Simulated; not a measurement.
Take a crystal in which W has been replaced by Re on all its sites, with the cell rescaled by a rough guess (in some cases also distorted within its space group) and nothing relaxed:

```
Re S
1.0
     1.57946    0.91190    6.16513
    -1.57946    0.91190    6.16513
     0.00000   -1.82381    6.16513
Re S
1 2
Direct
  0.00000 0.00000 0.00000
  0.75030 0.75030 0.75030
  0.58100 0.58100 0.58100
```

These are results of an electronic-structure code, DFT PBEsol, scalar-relativistic, plane waves, PAW, not measurements.

Cutoff 420 eV; k points 15×15×15 on the computed 3-atom cell (Γ-centred); Gaussian smearing, width 0.10 eV; no spin polarisation.

**Question.** Will this cell want to expand or contract, and how hard?

**Answer.** The pressure is -3.6 GPa (positive in compression), so the cell would contract.

**Question.** Is it a metal on this mesh?

**Answer.** Yes, a band crosses the Fermi level.

**Question.** What is its energy against the elements in their standard states?

**Answer.** -0.325 eV/atom at this unrelaxed geometry, with the elements in the same functional.

Spin-orbit coupling is left out, which matters for the bands of heavy elements. The cell holds layers, and where no dispersion correction was added their binding is poorly described. Spin polarisation was left out, and a magnetic state may lie lower.

Time and hardware: 3 timed runs behind this (inputs of 2 to 32 atoms) took 4.3 to 20 s of wall time each, on 1 to 8 threads (processor not recorded). For example: PBEsol single point, 20 s on one thread. The program was a development build.
